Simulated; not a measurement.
## Telling polymorphs of MgB2H8 apart by ²⁵Mg

Computed with an electronic-structure code: DFT, PBE, plane waves and PAW, scalar-relativistic, 420 eV cutoff. Q(²⁵Mg) = 199.4 mb, I = 5/2. The cells come from the Materials Project (computed, not necessarily observed phases), with the atoms as given. Spin–orbit coupling is left out.

**Question.** Rank the structures by their largest ²⁵Mg |C_Q|, smallest first.
A. I-4m2, 22 atoms in the cell run; Mg sites: (1) 8 H at 2.03–2.08 Å. (2) 8 H at 2.08 Å.
B. Pmc2_1, 22 atoms in the cell run; Mg site: 8 H at 1.99–2.21 Å

**Answer.** B (1.64 MHz), A (3.00 MHz).

Of two timed runs behind this (inputs of 22 atoms), the shorter took 34 s of wall time and the longer 37 s, on one thread of Arm Neoverse V2. The hosts were shared with other jobs. The program was a development build.
